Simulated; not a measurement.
Calculated ²³Na NMR of the central transition for NaAlBr4

Cell: a Materials Project structure (computed, not necessarily an observed phase), taken as it stands.

Space group Pnma (No. 62); a = 13.8099, b = 7.5219, c = 7.5243 Å.

| site | Wyckoff | site symmetry | x | y | z |
| --- | --- | --- | --- | --- | --- |
| Na | 4c | .m. | 0.1542 | 0.2500 | 0.4522 |
| Al | 4c | .m. | 0.3994 | 0.2500 | 0.2005 |
| Br9 | 4c | .m. | 0.4465 | 0.2500 | 0.9061 |
| Br13 | 8d | 1 | 0.3020 | 0.4942 | 0.2609 |
| Br21 | 4c | .m. | 0.0355 | 0.2500 | 0.1256 |

One atom of each set is listed.

Computed with an electronic-structure code: DFT, r2SCAN, plane waves and PAW, scalar-relativistic, 500 eV cutoff, Γ-centred 2×4×4 k-points, Fermi–Dirac smearing 0.02 eV.

²³Na has I = 3/2 and Q = 104.0 mb (Pyykkö 2018); at 16.4 T its Larmor frequency is ν₀ = 184.8 MHz. Only the quadrupole interaction is simulated: positions count from each site's isotropic chemical shift, and J coupling is left out, as are shift anisotropy and dipolar coupling, which fast spinning averages.

Task: What does the ²³Na spectrum (fast magic-angle spinning) show for each site?

Result: 

```tsv
site	first shell	C_Q (MHz)	η	P_Q (MHz)	δ_QIS (ppm)	breadth (kHz)
Na	6 Br at 2.95–3.10 Å	-0.907	0.95	1.04	-0.784	0.320
```

δ_QIS = −(ν_Q²/30ν₀²)[I(I+1) − 3/4](1 + η²/3) × 10⁶ ppm with ν_Q = 3|C_Q|/[2I(2I−1)]; it falls as 1/B₀² in ppm, and the breadth as 1/B₀ in kHz.

Cost: the run behind this (24 atoms in its input) took 3.3 min (wall time) on one thread of AMD EPYC 7R13 (Zen 3). Launch command: `dft run input.yaml --threads 1 --pin off --max-ram 2560MiB --backend cpu --events-out ev --progress --plain --runs-dir out`. The host was shared, and the program was a development build.
